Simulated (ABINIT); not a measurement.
Crystal: LuH2.

```
Lu H
1.0
     0.00000    2.51650    2.51650
     2.51650    0.00000    2.51650
     2.51650    2.51650    0.00000
Lu H
1 2
Cartesian
  0.0000 0.0000 0.0000
  3.7748 3.7748 3.7748
  1.2583 1.2583 1.2583
```

Base run:

```yaml
Program: ABINIT 10.8.3 (patched build)
Functional: rPW86PBE
Potentials_or_basis: JTH PAW PBE v2.0
Cutoff: 680 eV
k_mesh: 9 × 9 × 9
Occupations: fermi-dirac, width 0.05 eV
Spin: no spin polarisation
```

Its results: band gap on the k mesh none (metal or under the smearing width); pressure 2.5 GPa.

Task: After a change of settings the same cell gave: band gap on the k mesh none (metal or under the smearing width); pressure 1.3 GPa. Which change was it?
A. functional from rPW86PBE to PBEsol; potentials or basis from JTH PAW PBE v2.0 to PseudoDojo NC SR PBEsol v0.4 stringent; cutoff from 680 eV to 1361 eV
B. functional from rPW86PBE to HCTH407
C. functional from rPW86PBE to PW91
D. functional from rPW86PBE to PBEsol; k mesh from 9 × 9 × 9 to 12 × 12 × 12

Result: B.

Caveats: the PAW data sets were made with another functional, which shifts forces and pressure a little; spin-orbit coupling is left out, which moves the levels of the heavy elements.

Runs at the PBE level aren't shown here.

Cost: 7 timed runs behind this (inputs of 3 atoms) needed 2.8 to 5.1 min of wall time each (median 3.1 min), on one thread of Arm Neoverse V1. Among them: rPW86PBE band structure, 3 min; PW91 band structure, 3.1 min; PBEsol single point, 3.2 min; PBEsol band structure, 5.1 min. This isn't a like-for-like benchmark. The hosts were shared with other jobs, which can slow a run.
